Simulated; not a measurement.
# BeSe (F-43m): a series of runs

Runs on BeSe. Level: LDA. Tasks: single point, equation of state.

Everything below comes from runs of the program. Logs are shortened: lines on timing, memory, paths and dates and some standing lists are left out, and cuts for length are marked.

## (1) Starting point

The structure is cubic, space group F-43m (No. 216). The conventional cell has a = 5.070 Å, b = 5.070 Å, c = 5.070 Å, α = 90.00°, β = 90.00°, γ = 90.00°. Se (site symmetry -43m) has 4 Be at 2.20 Å as nearest neighbours. Around Be (site symmetry -43m) lie 4 Se at 2.20 Å.

## (2) Single point, LDA, 15.31 Å³/atom (volume scaled by 0.94)

input.yaml reads:

```yaml
crystal:
  lattice:
    - [0.0, 2.4832507856, 2.4832507856]
    - [2.4832507856, 0.0, 2.4832507856]
    - [2.4832507856, 2.4832507856, 0.0]
  atoms:
    - { symbol: Se, position: [0.75, 0.75, 0.75] }
    - { symbol: Be, position: [0.0, 0.0, 0.0] }
hamiltonian:
  xc: lda
  pseudopotentials: { kind: paw }
kpoints:
  mp_grid: { grid: [9, 9, 9] }
scf:
  occupations: { method: fermi_dirac, width: 0.05 }
output:
  forces: true
  stress: true
  eigenvalues: true
  write_density: true
  write_potential: true
  elf: true
  volumetric_format: npy
```

Potentials or basis: built-in PAW.

Launch:

```console
$ dft run input.yaml --threads 2 --pin off --max-ram 5632MiB --backend cpu --events-out ev --progress --plain --runs-dir out
```

Standard output:

```text
Warning: RAYON_NUM_THREADS=2 ignored (pool sized by the plan → 2); use --threads N
Engine: dft, aarch64-unknown-linux-gnu
Pseudopotentials: kind: paw
Pseudopotential: Se, paw, valence charge 16, recommended cutoff 420 eV (normal), Se.paw
Pseudopotential: Be, paw, valence charge 2, recommended cutoff 420 eV (normal), Be.paw
Functional definition: SPW92
  exchange = slater_x
  correlation = pw_c
Crystal: 2 atoms, lattice volume = 30.626 Å³
Basis set: ecut = 420 eV, 609 PW (Γ)
Bands: 13, of which v1, the nominal top of the filled ones, is band 9 counted from 1 (8 counted from 0)
Symmetry: 24 space group operations
Space group: F-43m (ITA 216), of the structure as read, at distance tolerance 3.1e-5 Å
k-points: 35 of 729 (time reversal used)
Non-local potential: Se, projectors of the file, l = 0: 2, l = 1: 2, l = 2: 3, l = 3: 1
Non-local potential: Be, projectors of the file, l = 0: 2, l = 1: 2, l = 2: 1
PAW form: soft (Blöchl's): semilocal exchange-correlation on the pseudo side does not see the compensation charge
PAW frozen core: Se, regenerated for the run's functional, and the local potential with it (the file was generated under x = pbe(κ = 0.804, μ = 0.2195149727645171), c = pbe(β = 0.06672455060314922))
PAW frozen core: Be, regenerated for the run's functional, and the local potential with it (the file was generated under x = pbe(κ = 0.804, μ = 0.2195149727645171), c = pbe(β = 0.06672455060314922))
PAW one-centre angular grid: Se, 590 points (default); XC on 64 Gauss nodes
PAW one-centre angular grid: Be, 110 points (default); XC on 64 Gauss nodes
Initial density: superposition of atomic densities (neutral atoms: chi_scale 0, normalization atom), corrected by the library's trained network
Initial wavefunctions: pseudopotential atomic-orbital guess
Functional: x = slater, c = lda
SCF iter   1: F=—  HF=-5473.095381 eV  |F-HF|=—  |Δ(HF+E_count)|=         —  Δρ=4.92e-3  dr2=4.32e-3  ethr=1.77e-3  ⟨swp⟩=5.6  Hψ=2741  notcnv=0
preconditioner: auto → none  [insulator: Δε(μ)=2.355 eV  Ē_g=12.748 eV  σ=0.050 eV  W_gap=1.00  n_scr=8 (ndim 8)  ℏωp=19.0 eV  f_vac=0.006  D(μ)=0.00/eV (n_scr^D=0)  ε∞_Penn≈3.2]
SCF iter   2: F=—  HF=-5473.094138 eV  |F-HF|=—  |Δ(HF+E_count)|=   1.24e-3  Δρ=1.83e-3  dr2=4.47e-4  ethr=2.40e-5  ⟨swp⟩=1.9  Hψ=794  notcnv=0
SCF iter   3: F=—  HF=-5473.094067 eV  |F-HF|=—  |Δ(HF+E_count)|=   7.18e-5  Δρ=7.55e-4  dr2=7.72e-5  ethr=2.48e-6  ⟨swp⟩=2.2  Hψ=747  notcnv=0
SCF iter   4: F=—  HF=-5473.094049 eV  |F-HF|=—  |Δ(HF+E_count)|=   1.79e-5  Δρ=1.58e-4  dr2=3.13e-6  ethr=4.29e-7  ⟨swp⟩=2.8  Hψ=798  notcnv=0
iter 5 did not close the SCF: its close was put off for the readings that it lacked (scf_convergence_deferred on its scf_iter line)
SCF iter   5: F=-5473.094049 eV  HF=-5473.094049 eV  |F-HF|=6.13e-9  |Δ(HF+E_count)|=   6.34e-8  Δρ=7.40e-6  dr2=1.35e-8  ethr=1.74e-8  ⟨swp⟩=1.0  Hψ=455  notcnv=0
SCF iter   6: F=-5473.094049 eV  HF=-5473.094049 eV  |F-HF|=3.96e-10  |Δ(HF+E_count)|=   1.47e-9  Δρ=1.17e-6  dr2=3.59e-10  ethr=7.52e-11  ⟨swp⟩=4.1  Hψ=2193  notcnv=0
SCF 1 converged in 6 iterations: F = -5473.094049 eV  dr2 = 3.59e-10
SCF converged after 6 iterations
Free energy (F): -5473.094049 eV
Harris-Foulkes:  -5473.094049 eV  (|F-HF|=3.96e-10)
Internal energy: -5473.094049 eV  (E = F + TS)
E sigma→0 (E₀):  -5473.094049 eV
Fermi energy:    9.331367 eV
--- Per-component energies (eV) ---
  E_band       = -368.601185
  E_kinetic    = 143.291735
  E_local      = -2430.701489  (includes V_loc(G=0)·N_el)
  E_nonlocal   = -585.191187
  E_hartree    = 1205.980183
  E_xc         = -124.868738
  E_vxc        = -121.502149  (∫ρ·V_xc dr)
  E_paw        = -1881.340644  (= ΣΔE_a)
  E_vpaw       = 213.542873  (= ΣTr[D̂ρ^β])
  E_aug_tail   = -0.000603  (compensation charges beyond the density's cutoff)
  E_ewald      = -1802.510956
  E_core_change = 2.247649  (= ΣΔE_core)
  E_smearing   = -0.000000  (= −TS)
  E_closure    = 0.000000  (closes the sum)
  Σ components = -5473.094049   (vs F -5473.094049, Δ=0.00e0)
--- Forces (eV/Å), atoms counted from 1 ---
  atom   1  Se    -0.00000000     0.00000000     0.00000000
  atom   2  Be    -0.00000000    -0.00000000     0.00000000
  max |Σ_I F_I| component: 4.08e-16 eV/Å
--- Stress (GPa, compression-positive) ---
        6.585333       0.000000      -0.000000
        0.000000       6.585333       0.000000
       -0.000000       0.000000       6.585333
  P = ⅓ Tr σ = 6.5853 GPa (65.853 kbar)
--- Band table (eV; the first three rows and the last of 35) ---
  k-point 0: bands = ["-38.8569", "-38.8569", "-38.8569", "-38.8478", "-38.8478", "-6.3852", "8.1783", "8.1783", "8.1783", "13.1072", "13.1072", "13.1072", "13.1458"]
  k-point 1: bands = ["-38.8568", "-38.8568", "-38.8568", "-38.8478", "-38.8478", "-6.2446", "6.9646", "7.9732", "7.9732", "12.9535", "13.4353", "13.4353", "14.5536"]
  k-point 2: bands = ["-38.8565", "-38.8564", "-38.8564", "-38.8477", "-38.8477", "-5.8486", "4.8826", "7.5495", "7.5495", "12.9056", "14.0095", "14.0095", "16.6524"]
  k-point 34: bands = ["-38.8560", "-38.8555", "-38.8543", "-38.8481", "-38.8472", "-4.2257", "3.1708", "3.8626", "4.6725", "13.9951", "14.9098", "15.8555", "17.6538"]
```

Wall time 1 s (2 threads of Arm Neoverse V1, shared host); peak memory 0.29 GiB.

Results:

```
Free energy            : -5473.0940 eV
Pressure               : 6.6 GPa
Band gap on the k mesh : 2.33 eV, indirect (least direct gap 4.93 eV)
```

Caveat: odd divisions of the mesh miss points on the zone boundary, where band edges often lie, so the gap on the mesh can be too wide; the PAW data sets come from PBE, with cores solved anew for the run's functional, which leaves a small shift of forces and pressure.

## (3) Single point, LDA, 15.64 Å³/atom (volume scaled by 0.96)

Changes to input.yaml since step 2:

```diff
@@ -2,5 +2,5 @@
   lattice:
-    - [0.0, 2.4832507856, 2.4832507856]
-    - [2.4832507856, 0.0, 2.4832507856]
-    - [2.4832507856, 2.4832507856, 0.0]
+    - [0.0, 2.5007390434, 2.5007390434]
+    - [2.5007390434, 0.0, 2.5007390434]
+    - [2.5007390434, 2.5007390434, 0.0]
   atoms:
```

Potentials or basis: built-in PAW.

Launch:

```console
$ dft run input.yaml --threads 2 --pin off --max-ram 5632MiB --backend cpu --events-out ev --progress --plain --runs-dir out
```

Wall time 1.1 s (2 threads of Arm Neoverse V1, shared host); peak memory 0.29 GiB.

It converged, with:

```
Free energy            : -5473.1163 eV
Pressure               : 4.4 GPa
Band gap on the k mesh : 2.38 eV, indirect (least direct gap 4.80 eV)
```

Caveat: odd divisions of the mesh miss points on the zone boundary, where band edges often lie, so the gap on the mesh can be too wide; the PAW data sets come from PBE, with cores solved anew for the run's functional, which leaves a small shift of forces and pressure.

## (4) Single point, LDA, 15.96 Å³/atom (volume scaled by 0.98)

Changes to input.yaml since step 3:

```diff
@@ -2,5 +2,5 @@
   lattice:
-    - [0.0, 2.5007390434, 2.5007390434]
-    - [2.5007390434, 0.0, 2.5007390434]
-    - [2.5007390434, 2.5007390434, 0.0]
+    - [0.0, 2.5179860645, 2.5179860645]
+    - [2.5179860645, 0.0, 2.5179860645]
+    - [2.5179860645, 2.5179860645, 0.0]
   atoms:
```

Launch:

```console
$ dft run input.yaml --threads 2 --pin off --max-ram 5632MiB --backend cpu --events-out ev --progress --plain --runs-dir out
```

Run time: 1.1 s. Hardware: 2 threads of Arm Neoverse V1, shared host; peak memory 0.29 GiB.

Results (log left out):

```yaml
Free_energy: -5473.1300 eV
Pressure: 2.4 GPa
Band_gap_on_the_k_mesh: 2.43 eV, indirect (least direct gap 4.64 eV)
```

Caveat: odd divisions of the mesh miss points on the zone boundary, where band edges often lie, so the gap on the mesh can be too wide; the PAW data sets come from PBE, with cores solved anew for the run's functional, which leaves a small shift of forces and pressure.

## (5) Single point, LDA, 16.29 Å³/atom

input.yaml reads:

```yaml
crystal:
  lattice:
    - [0.0, 2.535, 2.535]
    - [2.535, 0.0, 2.535]
    - [2.535, 2.535, 0.0]
  atoms:
    - { symbol: Se, position: [0.75, 0.75, 0.75] }
    - { symbol: Be, position: [0.0, 0.0, 0.0] }
hamiltonian:
  xc: lda
  pseudopotentials: { kind: paw }
kpoints:
  mp_grid: { grid: [9, 9, 9] }
scf:
  occupations: { method: fermi_dirac, width: 0.05 }
output:
  forces: true
  stress: true
  eigenvalues: true
```

Launch:

```console
$ dft run input.yaml --threads 2 --pin off --max-ram 5632MiB --backend cpu --events-out ev --progress --plain --runs-dir out
```

Run time: 0.84 s. Hardware: 2 threads of Arm Neoverse V1, shared host; peak memory 0.28 GiB.

The run converged. Its results:

* Free energy: -5473.1360 eV
* Pressure: 0.6 GPa
* Band gap on the k mesh: 2.47 eV, indirect (least direct gap 4.49 eV)

Caveat: odd divisions of the mesh miss points on the zone boundary, where band edges often lie, so the gap on the mesh can be too wide; the PAW data sets come from PBE, with cores solved anew for the run's functional, which leaves a small shift of forces and pressure.

## (6) Single point, LDA, 16.62 Å³/atom (volume scaled by 1.02)

Changes to input.yaml since step 5:

```diff
@@ -2,5 +2,5 @@
   lattice:
-    - [0.0, 2.535, 2.535]
-    - [2.535, 0.0, 2.535]
-    - [2.535, 2.535, 0.0]
+    - [0.0, 2.5517885687, 2.5517885687]
+    - [2.5517885687, 0.0, 2.5517885687]
+    - [2.5517885687, 2.5517885687, 0.0]
   atoms:
```

Potentials or basis: built-in PAW.

Launch:

```console
$ dft run input.yaml --threads 2 --pin off --max-ram 5632MiB --backend cpu --events-out ev --progress --plain --runs-dir out
```

Run time: 0.85 s. Hardware: 2 threads of Arm Neoverse V1, shared host; peak memory 0.28 GiB.

It converged, with:

```
Free energy            : -5473.1349 eV
Pressure               : -1.1 GPa
Band gap on the k mesh : 2.51 eV, indirect (least direct gap 4.34 eV)
```

Caveat: odd divisions of the mesh miss points on the zone boundary, where band edges often lie, so the gap on the mesh can be too wide; the PAW data sets come from PBE, with cores solved anew for the run's functional, which leaves a small shift of forces and pressure.

## (7) Single point, LDA, 16.94 Å³/atom (volume scaled by 1.04)

Changes to input.yaml since step 6:

```diff
@@ -2,5 +2,5 @@
   lattice:
-    - [0.0, 2.5517885687, 2.5517885687]
-    - [2.5517885687, 0.0, 2.5517885687]
-    - [2.5517885687, 2.5517885687, 0.0]
+    - [0.0, 2.5683590887, 2.5683590887]
+    - [2.5683590887, 0.0, 2.5683590887]
+    - [2.5683590887, 2.5683590887, 0.0]
   atoms:
```

Launch:

```console
$ dft run input.yaml --threads 2 --pin off --max-ram 5632MiB --backend cpu --events-out ev --progress --plain --runs-dir out
```

Run time: 0.86 s. Hardware: 2 threads of Arm Neoverse V1, shared host; peak memory 0.28 GiB.

Results (log left out):

```
Free energy            : -5473.1275 eV
Pressure               : -2.6 GPa
Band gap on the k mesh : 2.55 eV, indirect (least direct gap 4.19 eV)
```

Caveat: odd divisions of the mesh miss points on the zone boundary, where band edges often lie, so the gap on the mesh can be too wide; the PAW data sets come from PBE, with cores solved anew for the run's functional, which leaves a small shift of forces and pressure.

## (8) Single point, LDA, 17.27 Å³/atom (volume scaled by 1.06)

Changes to input.yaml since step 7:

```diff
@@ -2,5 +2,5 @@
   lattice:
-    - [0.0, 2.5683590887, 2.5683590887]
-    - [2.5683590887, 0.0, 2.5683590887]
-    - [2.5683590887, 2.5683590887, 0.0]
+    - [0.0, 2.5847185048, 2.5847185048]
+    - [2.5847185048, 0.0, 2.5847185048]
+    - [2.5847185048, 2.5847185048, 0.0]
   atoms:
@@ -19 +19,5 @@
   eigenvalues: true
+  write_density: true
+  write_potential: true
+  elf: true
+  volumetric_format: npy
```

Launch:

```console
$ dft run input.yaml --threads 2 --pin off --max-ram 5632MiB --backend cpu --events-out ev --progress --plain --runs-dir out
```

It took 1.1 s on 2 threads of Arm Neoverse V1, shared host; peak memory 0.29 GiB.

The run converged. Its results:

```
Free energy            : -5473.1143 eV
Pressure               : -3.9 GPa
Band gap on the k mesh : 2.59 eV, indirect (least direct gap 4.06 eV)
```

Caveat: odd divisions of the mesh miss points on the zone boundary, where band edges often lie, so the gap on the mesh can be too wide; the PAW data sets come from PBE, with cores solved anew for the run's functional, which leaves a small shift of forces and pressure.

## (9) Equation of state, LDA

Potentials or basis: built-in PAW.

This step only gathers the single runs of the series.

Results:

```
Equilibrium volume                      : 16.40 Å³/atom
Bulk modulus                            : 84 GPa
Pressure derivative of the bulk modulus : 3.9
```

Energy against volume, from the lowest point:
```csv
volume (Å³/atom),energy (meV/atom)
15.313,20.96
15.639,9.84
15.965,2.98
16.290,0.00
16.616,0.52
16.942,4.22
17.268,10.82
```
